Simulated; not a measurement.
Ga$_{3}$Pt$_{2}$ under pressure: fit and missing row

Ga$_{3}$Pt$_{2}$, P-3m1, a = 4.241 Å, c = 5.223 Å. The structure is a COD entry; whether it is the stable form wasn't checked. The program: PBEsol, PAW, 420 eV, Γ-centred 12×12×8 mesh on 5 atoms, Gaussian smearing 0.10 eV; no spin polarisation. Cell and atoms are relaxed at each pressure, and no other structure is tried, so the rows at high pressure may lie past a change of phase.

```tsv
V (Å³/atom)	P (GPa)
13.013	60.00
14.162	30.00
15.008	15.00
15.526	8.00
15.972	2.97
16.273	0.00
?	-3.00
```

Question: Take V0 = 16.273 Å³/atom, fit the third-order Birch–Murnaghan form to the other rows, and predict the missing volume.

Answer: With the Eulerian strain f = ½[(V0/V)^(2/3) − 1] and y = P/[3f(1 + 2f)^(5/2)], the form is the line y = B0 + 1.5 B0 (B0′ − 4) f. Rows (f, y): 0.08036, 171.5; 0.04853, 163.5; 0.02772, 157.6; 0.01591, 155.0; 0.00626, 153.3. Means f = 0.03576, y = 160.18; Σ(Δf)² = 0.003481, ΣΔfΔy = 0.8738; the slope is their ratio. y = 151.2 + 251.0 f GPa, so B0 = 151.2 GPa and B0′ = 4 + 2 × (251.0)/(3 × 151.2) = 5.11. P = -3.00 GPa is met at f = -0.00693 (y = 149.46), so V = V0 (1 + 2f)^(−3/2) = 16.617 Å³/atom. The run gave 16.615 Å³/atom, so the fit is 0.002 Å³/atom too high, within twice the rms miss on the fitted rows (0.002 Å³/atom).

Spin–orbit coupling is left out, which can shift energies with elements as heavy as these.

Time and hardware: 7 of the runs behind this (inputs of 5 atoms) needed 92 s to 3.7 min of wall time each (median 1.9 min), on one thread of Arm Neoverse V1 or Arm Neoverse V2. Of these: PBEsol cell relaxation, 3.7 min. Launch command: `dft run input.yaml --threads 1 --pin off --max-ram 2560MiB --backend cpu --events-out ev --progress --plain --runs-dir out`. The hosts were shared, so the times are rough. The program was a development build.
